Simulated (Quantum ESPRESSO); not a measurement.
BIr under changes of volume

One of the cells (10.832 Å³/atom); the others are scaled copies at fixed shape and fractional positions:

```xyz
2
Lattice="3.0421 0.0000 0.0000 -1.5211 2.6345 0.0000 0.0000 0.0000 2.7030" Properties=species:S:1:pos:R:3 pbc="T T T"
Ir    1.5211    0.8782    0.0000
B     0.0000    0.0000    1.3515
```

The cell comes from a database or a generator and needn't be the stable form of this composition.

| Item | Value |
| --- | --- |
| Program | Quantum ESPRESSO 7.5 |
| Functional | r2SCAN |
| Potentials or basis | SG15 PBE 1.2 |
| Cutoff | 952 eV |
| Density cutoff | 3810 eV |
| k mesh | 8 × 8 × 8 |
| Occupations | fermi-dirac, width 0.05 eV |
| Spin | no spin polarisation |

```csv
volume (Å³/atom),energy over the lowest point (meV/atom),pressure (GPa)
10.182,34.27,20.5
10.398,12.46,12.1
10.615,1.41,4.5
10.832,0.00,-2.2
11.048,7.23,-8.3
11.265,?,?
11.481,44.06,-18.5
```

Problem. What does the run at 11.265 Å³/atom give?

Solution. Energy over the lowest point 22.18 meV/atom; pressure -13.7 GPa.

Worked out: A Birch-Murnaghan fit of order 3 (a polynomial in V^(-2/3)) to the other rows has its minimum at 10.76 Å³/atom with B0 = V·E''(V) = 330 GPa and B' = 4.5 at fixed shape and positions, which overstates the stiffness. It gives 22.23 meV/atom at 11.265 Å³/atom, against the run's 22.18, and -dE/dV = -13.7 GPa, against -13.7.

Energies are extrapolated to zero smearing.

Caveats: the potentials were made for another functional, which shifts forces and pressure.

Time and hardware: 7 timed runs behind this (r2SCAN single point; inputs of 2 atoms) needed 3.3 to 3.4 min of wall time each (median 3.4 min), on 2 MPI ranks of Arm Neoverse V1. Launch command: `OMP_NUM_THREADS=1 mpirun -n 2 pw.x -nk 2 -in pw.in > pw.out`. The hosts were shared with other jobs.
